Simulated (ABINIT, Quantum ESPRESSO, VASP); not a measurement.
**SiB6: programs and potentials compared**

```
CELL_PARAMETERS angstrom
4.13000 0.00000 0.00000
0.00000 4.13000 0.00000
0.00000 0.00000 4.13000
ATOMIC_POSITIONS crystal
Si 0.00000 0.00000 0.00000
B 0.50000 0.50000 0.79000
B 0.50000 0.50000 0.21000
B 0.50000 0.79000 0.50000
B 0.79000 0.50000 0.50000
B 0.50000 0.21000 0.50000
B 0.21000 0.50000 0.50000
```

Alike in all runs: task single point; functional PBE; k mesh 7 × 7 × 7; occupations fermi-dirac, width 0.05 eV; no spin polarisation; no spin-orbit coupling. Pressure is positive in compression and, in plane waves, holds the error of the finite cutoff.

| program and potentials | plane-wave cutoff (eV) | notes | pressure (GPa) | largest force (eV/Å) |
| --- | --- | --- | --- | --- |
| VASP, PBE PAW files B, Si, 520 eV | 520 | - | ? | ? |
| Quantum ESPRESSO, SSSP 1.3 efficiency PBE | 748 | - | 3.51 | 2.646 |
| ABINIT, JTH PAW PBE v2.0 | 408 | - | 4.20 | 2.739 |

**Question.** Estimate from the other rows what the run with VASP, PBE PAW files B, Si, 520 eV gave.

**Answer.** Pressure 4.06 GPa; largest force 2.708 eV/Å. The other rows, which needn't bracket it: pressure 3.51 to 4.20; largest force 2.646 to 2.739.

Wall time with 7 atoms in the input: PBE single point in Quantum ESPRESSO, 32 s on one thread of Arm Neoverse V1. The hosts were shared with other jobs. The version of Quantum ESPRESSO was 7.5.
